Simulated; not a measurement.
The system is SiRu.

```
Ru Si
1.0
     4.70860    0.00000    0.00000
     0.00000    4.70860    0.00000
     0.00000    0.00000    4.70860
Ru Si
4 4
Direct
  0.12941 0.12941 0.12941
  0.37059 0.87059 0.62941
  0.62941 0.37059 0.87059
  0.87059 0.62941 0.37059
  0.83758 0.83758 0.83758
  0.66242 0.16242 0.33758
  0.33758 0.66242 0.16242
  0.16242 0.33758 0.66242
```

The cell comes from a database or a generator and needn't be the stable form of this composition.

Base run:

```yaml
Program: an electronic-structure code
Functional: PBEsol
Potentials_or_basis: all-electron LAPW, scalar-relativistic
Cutoff: 266 eV (chosen from the basis error)
Basis_error_allowed: 0.002 eV/atom
k_mesh: 6 × 6 × 6
Occupations: fermi-dirac, width 0.05 eV
Spin: no spin polarisation
```

Its results: band gap on the k mesh 0.27 eV, indirect (least direct gap 0.33 eV); pressure -2.4 GPa; largest force 0.045 eV/Å.

Problem. The run is repeated on the same cell with these changes: functional from PBEsol to LDA. What comes out?

Solution. Band gap on the k mesh 0.26 eV, indirect (least direct gap 0.32 eV); pressure -6.8 GPa; largest force 0.089 eV/Å.

LDA binds more tightly than PBEsol, so the same cell stands under less pressure.

A k mesh can miss the band edges.

Wall time of the runs with 8 atoms in the input: PBEsol band structure, 73 s; LDA band structure, 79 s. They ran on 4 threads of Intel Xeon at 2.5 GHz (Skylake/Cascade Lake). This isn't a like-for-like benchmark. The hosts were shared with other jobs. The program was a development build.
